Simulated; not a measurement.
Crystal: LuSb.

```
CELL_PARAMETERS angstrom
0.00000 3.03933 3.03933
3.03933 0.00000 3.03933
3.03933 3.03933 0.00000
ATOMIC_POSITIONS crystal
Lu 0.00000 0.00000 0.00000
Sb 0.50000 0.50000 0.50000
```

The cell is a database's computed one.

Base run:

| Item | Value |
| --- | --- |
| Program | unnamed code |
| Functional | RPBE |
| Potentials or basis | all-electron LAPW, scalar-relativistic |
| Cutoff | 220 eV (chosen from the basis error) |
| Basis error allowed | 0.001 eV/atom |
| k mesh | 8 × 8 × 8 |
| Occupations | fermi-dirac, width 0.05 eV |
| Spin | no spin polarisation |

Its results: pressure 2.5 GPa.

After a change of settings the same cell gave: pressure -2.5 GPa. Which change was it?
A. functional from RPBE to PBE; occupations from fermi-dirac, width 0.05 eV to gaussian, width 0.025 eV
B. functional from RPBE to PBE
C. functional from RPBE to PBEsol; occupations from fermi-dirac, width 0.05 eV to gaussian, width 0.1 eV
D. functional from RPBE to r2SCAN

C.

Cost: 8 timed runs behind this (inputs of 2 atoms) took 6.9 to 17 s of wall time each (median 8.8 s), on one thread of Arm Neoverse V2 or Intel Xeon Platinum 8488C (Sapphire Rapids). The hosts were shared, so the times are rough. The program was a development build.
